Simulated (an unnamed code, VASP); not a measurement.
# One calculation of NiO2, two programs

Contents of INCAR:

```
PREC = Accurate ; ENCUT = 520
EDIFF = 1E-7 ; ISMEAR = -1
SIGMA = 0.05 ; LREAL = F
LASPH = T ; NELM = 100
ALGO = Normal ; ISIF = 2
LWAVE = F ; LCHARG = F
ISPIN = 2 ; MAGMOM = 1 0 0
LORBIT = 11 ; LMAXMIX = 4
GGA = PE ; NBANDS = 22
```

The input KPOINTS:

```
regular mesh
0
Gamma
  11 11 11
```

File POSCAR:

```
NiO2
1.0
    1.4296286026      0.8253964585      7.1110803605
   -1.4296286026      0.8253964585      7.1110803605
    0.0000000000     -1.6507929171      7.1110803605
Ni O
1 2
Direct
    0.0000000000      0.0000000000      0.0000000000
    0.3787890000      0.3787890000      0.3787890000
    0.6212110000      0.6212110000      0.6212110000
```

Contents of input.yaml:

```yaml
crystal:
  lattice:
    - [1.4296286026, 0.8253964585, 7.1110803605]
    - [-1.4296286026, 0.8253964585, 7.1110803605]
    - [0.0, -1.6507929171, 7.1110803605]
  atoms:
    - { symbol: Ni, position: [0.0, 0.0, 0.0], spin: 1.0 }
    - { symbol: O, position: [0.378789, 0.378789, 0.378789] }
    - { symbol: O, position: [0.621211, 0.621211, 0.621211] }
hamiltonian:
  xc: pbe
  pseudopotentials: { kind: paw }
magnetization:
  spin_polarized: true
kpoints:
  mp_grid: { grid: [11, 11, 11] }
scf:
  occupations: { method: fermi_dirac, width: 0.05 }
output:
  forces: true
  stress: true
  eigenvalues: true
  write_density: true
  write_potential: true
  elf: true
  volumetric_format: npy
```

Change from the starting cell: volume scaled by 1.06.

Alike in both runs: task single point; functional PBE; k mesh 11 × 11 × 11; occupations fermi-dirac, width 0.05 eV; collinear spin, ferromagnetic start.

|  | VASP | unnamed code |
| --- | --- | --- |
| version | VASP 6.6.1 | unnamed code |
| potentials or method | VASP PAW PBE potentials, release 64 (Ni, O) | unnamed-code PAW |
| plane-wave cutoff (eV) | 520 | 420 |
| valence electrons in the cell | 22 | 30 |

```tsv
	VASP	unnamed code	unnamed code less VASP
gap on the k mesh at the Fermi level (eV)	1.21	1.22	+0.017
least direct gap on the mesh (eV)	1.44	1.46	+0.019
pressure (GPa)	-5.1	-5.5	-0.41
largest component of the traceless stress (GPa)	0.76	0.94	+0.175
rms of the force components (eV/Å)	0.318	0.348	+0.0299
net moment per atom (μB)	0.00	0.00	0.000
```

Atom by atom the forces differ by 0.030 eV/Å (rms over components). The two sets of potentials don't hold the same shells in valence.

Caveats: an odd mesh through Γ misses points on the zone boundary, where band edges often lie (VASP); odd divisions of the mesh miss points on the zone boundary, where band edges often lie, so the gap on the mesh can be too wide (unnamed code); the pressure holds a Pulay correction of +0.5 GPa for the finite cutoff (unnamed code); the starting moments weren't kept (unnamed code).

Time and hardware:

- unnamed code: 24 s of wall time on 1 thread of an Intel Xeon at 2.3 GHz, started by `dft run input.yaml --threads 1 --pin off --max-ram 3584MiB --backend cpu --events-out ev --progress --plain --runs-dir out`.

Each time is that of a single run on a host shared with other jobs, which can slow it. A time includes anything else that the run computed. The unnamed code was a development build. These times show the scale of the cost.
